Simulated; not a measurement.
# MgSi under changes of volume

One of the cells (17.692 Å³/atom); the others are scaled copies at fixed shape and fractional positions:

```
CELL_PARAMETERS angstrom
1.50251 -5.42602 0.00000
1.50251 5.42602 0.00000
0.00000 0.00000 4.34018
ATOMIC_POSITIONS crystal
Si 0.57064 0.42936 0.75000
Si 0.42936 0.57064 0.25000
Mg 0.16838 0.83162 0.25000
Mg 0.83162 0.16838 0.75000
```

The cell comes from a database or a generator and needn't be the stable form of this composition.

```yaml
Program: an electronic-structure code
Functional: PBE
Potentials_or_basis: built-in PAW
Cutoff: "420 eV (not typed: the program's choice for these potentials)"
k_mesh: 9 × 9 × 6
Occupations: fermi-dirac, width 0.05 eV
Spin: no spin polarisation
```

```tsv
volume (Å³/atom)	energy over the lowest point (meV/atom)	pressure (GPa)	largest force (eV/Å)
16.630	14.02	4.4	0.128
16.984	6.14	2.8	0.126
17.338	1.59	1.4	0.136
17.692	0.00	0.1	0.150
18.046	?	?	?
18.400	4.50	-2.1	0.173
18.754	10.13	-3.0	0.181
```

**Question.** What does the run at 18.046 Å³/atom give?

**Answer.** Energy over the lowest point 1.05 meV/atom; pressure -1.0 GPa; largest force 0.162 eV/Å.

Worked out: A Birch-Murnaghan fit of order 3 (a polynomial in V^(-2/3)) to the other rows has its minimum at 17.72 Å³/atom with B0 = V·E''(V) = 60 GPa and B' = 4.3 at fixed shape and positions, which overstates the stiffness. It gives 1.05 meV/atom at 18.046 Å³/atom, against the run's 1.05, and -dE/dV = -1.0 GPa, against -1.0.

Energies are extrapolated to zero smearing.

Cost: 7 timed runs behind this (PBE single point; inputs of 4 atoms) took 6 to 8.3 s of wall time each (median 6.5 s), on 2 threads of Intel Xeon at 2.5 GHz (Skylake/Cascade Lake). Launch command: `dft run input.yaml --threads 2 --pin off --max-ram 5120MiB --backend cpu --events-out ev --progress --plain --runs-dir out`. The hosts were shared with other jobs. The program was a development build.
